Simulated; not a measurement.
# Dy2C (R-3m): single point with PBE

Aim: the single point of Dy2C with PBE.

Everything below comes from runs of the program. Logs are shortened: lines on timing, memory, paths and dates and some standing lists are left out, and cuts for length are marked.

**1. The crystal as given**

Symmetry: R-3m, No. 166, trigonal system. Conventional cell: a = 3.592 Å, b = 3.592 Å, c = 18.349 Å, α = 90.00°, β = 90.00°, γ = 120.00°. Around Dy (site symmetry 3m) lie 3 C at 2.47 Å. C (site symmetry -3m) has 6 Dy at 2.47 Å as nearest neighbours.

The cell comes from a database or a generator and needn't be the stable form of this composition.

**2. Single point, PBE, collinear spin, ferromagnetic start**

input.yaml

```yaml
crystal:
  lattice:
    - [1.7958892969, 1.036857169, 6.1163944792]
    - [-1.7958892969, 1.036857169, 6.1163944792]
    - [0.0, -2.073714338, 6.1163944792]
  atoms:
    - { symbol: Dy, position: [0.73970792, 0.73970792, 0.73970792], spin: 6.5 }
    - { symbol: Dy, position: [0.26029208, 0.26029208, 0.26029208], spin: 6.5 }
    - { symbol: C, position: [0.0, 0.0, 0.0] }
hamiltonian:
  xc: pbe
  pseudopotentials: { kind: paw }
magnetization:
  spin_polarized: true
kpoints:
  mp_grid: { grid: [9, 9, 9] }
scf:
  occupations: { method: fermi_dirac, width: 0.05 }
output:
  forces: true
  stress: true
  eigenvalues: true
```

Potentials or basis: built-in PAW.

Launch:

```
> dft run input.yaml --threads 2 --pin off --max-ram 5120MiB --backend cpu --events-out ev --progress --plain --runs-dir out
```

Output:

```text
Warning: where an SCF of this run starts from atoms to list the orders of its open shells, Dy (sites 0, 1, from 0) starts with 4.54 μB on its 4f shell and 0.54 μB on its 5d shell, in the place of the 6.50 μB that the deck gives it: its open shells can hold no more by Hund's first rule. To start from spheres of the given moment, type scf.initial_density.shell_occupations: []
Warning: RAYON_NUM_THREADS=2 ignored (pool sized by the plan → 2); use --threads N
basis.fft_grid_basis auto: the FFT boxes are laid along the combinations [[1, 0, -1], [0, 1, -1], [0, 0, 1]] of the cell's own vectors, 3.592, 3.592 and 6.458 Å long. The dense box has 25×25×45 points. Along the cell's own vectors, as sized, it would have 45×45×45, 3.24 times as many. Of the 12 symmetry operations that the crystal satisfies within crystal.symmetry.tolerance (time reversal apart; of a slab, those that keep its plane) the dense box along the cell's own vectors carries 12, and the one as laid loses 8 of those. basis.fft_grid_basis: typed keeps the cell's own vectors: state it where this run's energies or levels are differenced outside the engine with another run's, or held beside a run that keeps those vectors.
Engine: dft, aarch64-unknown-linux-gnu
Pseudopotentials: kind: paw
Pseudopotential: Dy, paw, valence charge 20, recommended cutoff 420 eV (normal), Dy.paw
Pseudopotential: C, paw, valence charge 4, recommended cutoff 420 eV (normal), C.paw
Functional definition: PBE
  parameter kappa = 0.804
  parameter beta = 0.06672455060314922
  exchange = pbe_x(kappa = kappa, mu = beta*pi^2/3)
  correlation = pbe_c(beta = beta)
Crystal: 3 atoms, lattice volume = 68.335 Å³
Basis set: ecut = 420 eV, 1317 PW (Γ), FFT grids on a1−a3, a2−a3, a3, exchange–correlation on 50×50×90 points (8 copies of the dense FFT grid, shifted against one another)
Bands: 35, of which v1, the nominal top of the filled ones, is band 22 counted from 1 (21 counted from 0)
Symmetry: 12 space group operations
Space group: R-3m (ITA 166), of the structure as read, at distance tolerance 4.1e-5 Å
Magnetic group: BNS 166.97 (UNI 1327), of the structure as read, at distance tolerance 4.1e-5 Å
k-points: 85 of 729
Non-local potential: Dy, projectors of the file, l = 0: 3, l = 1: 2, l = 2: 2, l = 3: 3
Non-local potential: C, projectors of the file, l = 0: 2, l = 1: 2, l = 2: 1
PAW form: soft (Blöchl's): semilocal exchange-correlation on the pseudo side does not see the compensation charge
PAW one-centre angular grid: Dy, 590 points (default); XC on 64 Gauss nodes
PAW one-centre angular grid: C, 110 points (default); XC on 64 Gauss nodes
Initial density: superposition of atomic densities (chi_scale 0.1, normalization cell, long waves kept (reshape's long-wave potential 0.08 eV rms))
Starting moments: Σ|m| = 13 μB on 2 of 3 sites
Initial wavefunctions: pseudopotential atomic-orbital guess
Functional: x = pbe(κ = 0.804, μ = 0.2195149727645171), c = pbe(β = 0.06672455060314922)
SCF iter   1: F=—  HF=-21465.174742 eV  |F-HF|=—  |Δ(HF+E_count)|=         —  Δρ=4.93e-2 (↑3.15e-2 ↓4.93e-2)  dr2=8.91e0  dr2_m=1.92e-1  M=9.644 μB ∫|m|=9.688 μB  β_m=0.30  ethr=3.10e-3  ⟨swp⟩=5.9  Hψ=23237  notcnv=0  defer=1
Mixer restart at iter 1: flushing history
preconditioner: auto → Kerker (q_TF=auto, 2.535 Å⁻¹)  [metal: Δε(μ)=0.004 eV  Ē_g=11.295 eV  σ=0.050 eV  W_gap=0.02  n_scr=22 (ndim 8)  ℏωp=28.4 eV  f_vac=0.000  D(μ)=13.93/eV (n_scr^D=262)]
spin=Collinear: Kerker preconditioning applied to the charge; magnetization (m = ρ↑ − ρ↓) channel mixes plain (no charge-response kernel on spin).
SCF iter   2: F=—  HF=-21462.942816 eV  |F-HF|=—  |Δ(HF+E_count)|=    2.23e0  Δρ=3.16e-2 (↑1.92e-2 ↓3.16e-2)  dr2=3.72e0  dr2_m=1.24e-1  M=9.675 μB ∫|m|=9.697 μB  β_m=0.54  ethr=3.10e-3  ⟨swp⟩=3.6  Hψ=12133  notcnv=0  defer=241
SCF iter   3: F=—  HF=-21462.743830 eV  |F-HF|=—  |Δ(HF+E_count)|=   1.99e-1  Δρ=1.93e-2 (↑7.48e-3 ↓1.93e-2)  dr2=4.51e-1  dr2_m=3.40e-2  M=9.803 μB ∫|m|=9.810 μB  β_m=0.55  ethr=3.10e-3  ⟨swp⟩=3.2  Hψ=10547  notcnv=0  defer=286
SCF iter   4: F=—  HF=-21461.432813 eV  |F-HF|=—  |Δ(HF+E_count)|=    1.31e0  Δρ=5.92e-3 (↑5.06e-3 ↓5.92e-3)  dr2=4.34e-2  dr2_m=1.13e-2  M=9.824 μB ∫|m|=9.834 μB  β_m=0.59  ethr=1.02e-3  ⟨swp⟩=3.5  Hψ=12409  notcnv=0  defer=285
SCF iter   5: F=—  HF=-21461.419923 eV  |F-HF|=—  |Δ(HF+E_count)|=   1.29e-2  Δρ=3.62e-3 (↑1.49e-3 ↓3.62e-3)  dr2=1.12e-2  dr2_m=2.97e-3  M=9.878 μB ∫|m|=9.902 μB  β_m=0.79  ethr=9.85e-5  ⟨swp⟩=2.9  Hψ=12078  notcnv=0  defer=329
SCF iter   6: F=—  HF=-21461.317740 eV  |F-HF|=—  |Δ(HF+E_count)|=   1.02e-1  Δρ=1.17e-3 (↑8.87e-4 ↓1.17e-3)  dr2=9.77e-3  dr2_m=4.88e-5  M=9.911 μB ∫|m|=9.947 μB  β_m=0.90  ethr=2.55e-5  ⟨swp⟩=2.8  Hψ=11866  notcnv=0  defer=329
[... 49 lines left out ...]
SCF iter  20: F=—  HF=-21462.073476 eV  |F-HF|=—  |Δ(HF+E_count)|=   5.48e-3  Δρ=2.53e-3 (↑1.72e-3 ↓2.53e-3)  dr2=9.08e-3  dr2_m=1.90e-4  M=10.185 μB ∫|m|=10.205 μB  β_m=1.00  ethr=4.12e-6  ⟨swp⟩=3.1  Hψ=36708  notcnv=0  defer=898
SCF iter  21: F=—  HF=-21462.069493 eV  |F-HF|=—  |Δ(HF+E_count)|=   3.98e-3  Δρ=7.22e-4 (↑5.10e-4 ↓7.22e-4)  dr2=3.98e-4  dr2_m=7.65e-5  M=10.176 μB ∫|m|=10.196 μB  β_m=0.77  ethr=4.12e-6  ⟨swp⟩=3.0  Hψ=33416  notcnv=0  defer=889
SCF iter  22: F=—  HF=-21462.070054 eV  |F-HF|=—  |Δ(HF+E_count)|=         —  Δρ=3.64e-4 (↑1.29e-4 ↓3.64e-4)  dr2=3.89e-5  dr2_m=2.02e-5  M=10.172 μB ∫|m|=10.193 μB  ethr=9.04e-7  ⟨swp⟩=2.0  Hψ=27343  notcnv=0  defer=892
Mixer restart at iter 22: flushing history
SCF iter  23: F=—  HF=-21462.103189 eV  |F-HF|=—  |Δ(HF+E_count)|=         —  Δρ=3.31e-5 (↑1.34e-5 ↓3.31e-5)  dr2=9.14e-7  dr2_m=2.07e-7  M=10.165 μB ∫|m|=10.187 μB  β_m=1.00  ethr=1.38e-8  ⟨swp⟩=6.1  Hψ=45337  notcnv=0  defer=856
SCF iter  24: F=—  HF=-21462.103194 eV  |F-HF|=—  |Δ(HF+E_count)|=   4.39e-6  Δρ=2.79e-5 (↑6.51e-6 ↓2.79e-5)  dr2=2.83e-7  dr2_m=1.20e-7  M=10.165 μB ∫|m|=10.187 μB  β_m=0.44  ethr=2.08e-9  ⟨swp⟩=2.1  Hψ=21678  notcnv=0  defer=856
SCF iter  25: F=—  HF=-21462.103198 eV  |F-HF|=—  |Δ(HF+E_count)|=   4.38e-6  Δρ=2.62e-5 (↑4.54e-6 ↓2.62e-5)  dr2=1.63e-7  dr2_m=1.02e-7  M=10.166 μB ∫|m|=10.187 μB  β_m=0.77  ethr=6.43e-10  ⟨swp⟩=2.5  Hψ=22842  notcnv=0  defer=856
SCF iter  26: F=—  HF=-21462.103205 eV  |F-HF|=—  |Δ(HF+E_count)|=   7.20e-6  Δρ=2.53e-5 (↑7.25e-6 ↓2.53e-5)  dr2=1.81e-7  dr2_m=8.48e-8  M=10.166 μB ∫|m|=10.188 μB  β_m=0.63  ethr=3.70e-10  ⟨swp⟩=2.3  Hψ=25189  notcnv=0  defer=857
SCF iter  27: F=—  HF=-21462.103212 eV  |F-HF|=—  |Δ(HF+E_count)|=   6.68e-6  Δρ=2.26e-5 (↑3.43e-6 ↓2.26e-5)  dr2=1.14e-7  dr2_m=7.50e-8  M=10.167 μB ∫|m|=10.188 μB  β_m=0.22  ethr=3.70e-10  ⟨swp⟩=2.0  Hψ=23870  notcnv=0  defer=856
SCF iter  28: F=—  HF=-21462.103219 eV  |F-HF|=—  |Δ(HF+E_count)|=   7.18e-6  Δρ=2.13e-5 (↑3.78e-6 ↓2.13e-5)  dr2=1.08e-7  dr2_m=6.50e-8  M=10.167 μB ∫|m|=10.189 μB  β_m=0.20  ethr=2.59e-10  ⟨swp⟩=2.2  Hψ=24359  notcnv=0  defer=856
SCF iter  29: F=—  HF=-21462.103233 eV  |F-HF|=—  |Δ(HF+E_count)|=   1.38e-5  Δρ=1.86e-5 (↑3.84e-6 ↓1.86e-5)  dr2=8.25e-8  dr2_m=4.64e-8  M=10.168 μB ∫|m|=10.190 μB  β_m=0.20  ethr=2.45e-10  ⟨swp⟩=3.1  Hψ=31116  notcnv=0  defer=856
SCF iter  30: F=—  HF=-21462.103246 eV  |F-HF|=—  |Δ(HF+E_count)|=   1.30e-5  Δρ=1.47e-5 (↑3.57e-6 ↓1.47e-5)  dr2=9.04e-8  dr2_m=2.83e-8  M=10.170 μB ∫|m|=10.191 μB  β_m=0.84  ethr=1.88e-10  ⟨swp⟩=3.1  Hψ=32254  notcnv=0  defer=856
SCF iter  31: F=—  HF=-21462.103259 eV  |F-HF|=—  |Δ(HF+E_count)|=   1.27e-5  Δρ=1.22e-5 (↑2.72e-6 ↓1.22e-5)  dr2=8.49e-8  dr2_m=2.20e-8  M=10.173 μB ∫|m|=10.195 μB  β_m=0.92  ethr=1.88e-10  ⟨swp⟩=4.4  Hψ=39519  notcnv=0  defer=862
SCF iter  32: F=—  HF=-21462.103259 eV  |F-HF|=—  |Δ(HF+E_count)|=   2.12e-7  Δρ=1.05e-5 (↑1.22e-6 ↓1.05e-5)  dr2=3.83e-8  dr2_m=1.67e-8  M=10.173 μB ∫|m|=10.194 μB  β_m=0.96  ethr=1.88e-10  ⟨swp⟩=2.6  Hψ=23772  notcnv=0  defer=862
SCF iter  33: F=—  HF=-21462.103259 eV  |F-HF|=—  |Δ(HF+E_count)|=   2.16e-7  Δρ=7.95e-6 (↑8.74e-7 ↓7.95e-6)  dr2=1.25e-8  dr2_m=1.02e-8  M=10.173 μB ∫|m|=10.195 μB  β_m=0.98  ethr=8.71e-11  ⟨swp⟩=2.3  Hψ=25396  notcnv=0  defer=863
SCF iter  34: F=—  HF=-21462.103259 eV  |F-HF|=—  |Δ(HF+E_count)|=   1.36e-7  Δρ=2.81e-6 (↑8.53e-7 ↓2.81e-6)  dr2=2.45e-9  dr2_m=1.17e-9  M=10.173 μB ∫|m|=10.195 μB  β_m=0.99  ethr=2.83e-11  ⟨swp⟩=2.0  Hψ=23918  notcnv=0  defer=863
SCF iter  35: F=—  HF=-21462.103259 eV  |F-HF|=—  |Δ(HF+E_count)|=   7.18e-8  Δρ=2.96e-6 (↑1.15e-6 ↓2.96e-6)  dr2=6.48e-9  dr2_m=8.62e-10  M=10.173 μB ∫|m|=10.195 μB  β_m=1.00  ethr=5.56e-12  ⟨swp⟩=3.2  Hψ=31673  notcnv=0  defer=863
SCF iter  36: F=—  HF=-21462.103259 eV  |F-HF|=—  |Δ(HF+E_count)|=   4.20e-8  Δρ=1.32e-5 (↑2.13e-6 ↓1.32e-5)  dr2=1.10e-7  dr2_m=2.18e-8  M=10.173 μB ∫|m|=10.195 μB  β_m=0.82  ethr=5.56e-12  ⟨swp⟩=3.1  Hψ=29425  notcnv=0  defer=863
SCF iter  37: F=—  HF=-21462.103259 eV  |F-HF|=—  |Δ(HF+E_count)|=   8.09e-9  Δρ=1.41e-6 (↑4.84e-7 ↓1.41e-6)  dr2=1.61e-9  dr2_m=2.71e-10  M=10.173 μB ∫|m|=10.195 μB  β_m=0.87  ethr=5.56e-12  ⟨swp⟩=2.6  Hψ=26162  notcnv=0  defer=863
SCF iter  38: F=-21462.103259 eV  HF=-21462.103259 eV  |F-HF|=1.62e-8  |Δ(HF+E_count)|=   3.51e-9  Δρ=5.30e-6 (↑6.39e-7 ↓5.30e-6)  dr2=1.65e-8  dr2_m=4.33e-9  M=10.173 μB ∫|m|=10.195 μB  ethr=3.67e-12  ⟨swp⟩=7.2  Hψ=52859  notcnv=0
SCF 2 converged in 38 iterations: F = -21462.103259 eV  dr2 = 1.65e-8
SCF converged after 38 iterations
Magnetization: 10.1729 μB (27.0865 up, 16.9135 down)
Absolute magnetization: 10.1949 μB (∫|ρ↑−ρ↓|, with the PAW one-centre terms)
Spin contamination: 0.0572 ħ² per cell (⟨S²⟩ above its minimum at these occupations)
Per-site moments (μB) at R_I (Å): [(4.751516775653174, 1.0185120464680695), (4.751516775653177, 1.01851204646807), (0.01657547382599707, 1.0185120464680695)]
Free energy (F): -21462.103259 eV
Harris-Foulkes:  -21462.103259 eV  (|F-HF|=1.62e-8)
Internal energy: -21461.988363 eV  (E = F + TS)
E sigma→0 (E₀):  -21462.045811 eV
Entropy (-TS):   -0.114896 eV (-38.299 meV/atom)
Fermi energy:    12.106285 eV
--- Per-component energies (eV) ---
  E_band       = 12.726408
  E_kinetic    = 829.209935
  E_local      = -7272.239789  (includes V_loc(G=0)·N_el)
  E_nonlocal   = 1559.967925
  E_hartree    = 3020.797701
  E_xc         = -418.060051
  E_vxc        = -485.290954  (∫ρ·V_xc dr)
  E_paw        = -13908.828522  (= ΣΔE_a)
  E_vpaw       = -660.502174  (= ΣTr[D̂ρ^β])
  E_aug_tail   = 0.000000  (compensation charges beyond the density's cutoff)
  E_ewald      = -5272.835561
  E_smearing   = -0.114896  (= −TS)
  E_closure    = -0.000000  (closes the sum)
  Σ components = -21462.103259   (vs F -21462.103259, Δ=0.00e0)
--- Forces (eV/Å), atoms counted from 1 ---
  atom   1  Dy    -0.02645036    -0.01527112     0.03266639
  atom   2  Dy     0.02645036     0.01527112    -0.03266639
  atom   3  C     -0.00000000     0.00000000     0.00000000
  max |Σ_I F_I| component: 1.18e-30 eV/Å
--- Stress (GPa, compression-positive) ---
        1.442855       0.637231      -0.105689
        0.637231       0.707044      -0.061019
       -0.105706      -0.061029       1.113381
  P = ⅓ Tr σ = 1.0878 GPa (10.878 kbar)
--- Band table (eV; the first three rows and the last of 410) ---
  k-point 0 ↑: bands = ["-34.6580", "-34.6012", "-10.8606", "-10.2680", "-10.2458", "-10.2110", "-10.1653", "-10.1577", "2.7200", "8.2837", "8.4199", "8.4960", "8.5994", "8.6163", "8.6368", "8.6796", "8.7023", "8.7064", "8.9752", "9.0543", "9.1797", "9.2681", "9.3078", "9.4264", "10.0546", "10.9057", "10.9130", "14.3683", "14.3736", "14.3962", "16.3736", "16.3799", "16.6019", "17.3671", "17.3995"]
  k-point 1 ↑: bands = ["-34.6525", "-34.5989", "-10.8377", "-10.3273", "-10.2797", "-10.2417", "-10.1989", "-10.1618", "2.8440", "8.3736", "8.4294", "8.5079", "8.6020", "8.6053", "8.6309", "8.6891", "8.6921", "8.7743", "8.9133", "9.0944", "9.1749", "9.3115", "9.3267", "9.4350", "9.8128", "10.9753", "11.1622", "13.9442", "14.5177", "14.5607", "15.1807", "16.3061", "16.8462", "17.6127", "17.7189"]
  k-point 2 ↑: bands = ["-34.6381", "-34.5935", "-10.7838", "-10.4936", "-10.3696", "-10.3276", "-10.2294", "-10.1848", "3.1207", "8.4119", "8.4619", "8.5418", "8.5759", "8.6078", "8.6225", "8.6598", "8.6640", "8.8496", "9.0387", "9.1463", "9.1712", "9.3265", "9.4487", "9.5915", "9.6489", "11.0893", "11.3120", "13.1269", "14.0929", "14.9188", "15.0354", "16.5993", "16.6113", "17.6990", "18.2363"]
  k-point 204 ↓: bands = ["-32.4813", "-32.4611", "-9.4162", "-9.2519", "-8.9152", "-8.8612", "-8.7514", "-8.6919", "3.6515", "9.4055", "10.8268", "10.9263", "11.8656", "11.9349", "11.9872", "12.0547", "12.0868", "12.2342", "12.2649", "12.5324", "12.8237", "12.8959", "12.9406", "13.0013", "13.0110", "13.0496", "13.0994", "13.2036", "13.7926", "16.5552", "17.1127", "17.3048", "18.3065", "18.5203", "19.2607"]
```

Wall time 4.1 min (2 threads of Arm Neoverse V1, shared host); peak memory 1.1 GiB.

Results:

```
Free energy            : -21462.1033 eV
Pressure               : 1.1 GPa
Band gap on the k mesh : none (metal or under the smearing width)
Net moment             : 10.17 μB per cell
Absolute moment        : 10.19 μB per cell
Site moments           : Dy +4.75; C +0.02 μB
```

Levels at points of the mesh, in eV from the Fermi level:
Spin up:
| k point | band 25 | band 26 | band 27 | band 28 | band 29 | band 30 |
| --- | --- | --- | --- | --- | --- | --- |
| (0.00, 0.00, 0.00) | -2.05 | -1.20 | -1.19 | 2.26 | 2.27 | 2.29 |
Spin down:
```
           k point  band 14  band 15  band 16  band 17  band 18  band 19  band 20  band 21
(0.00, 0.00, 0.00)    -0.27    -0.19    -0.16    -0.04     0.01     0.20     0.71     0.85
```

Caveat: the magnetic or orbital state may not be the lowest; spin-orbit coupling is left out, which moves the levels of the heavy elements; without U or exact exchange the f levels are misplaced, which can close gaps and shift moments and volumes.
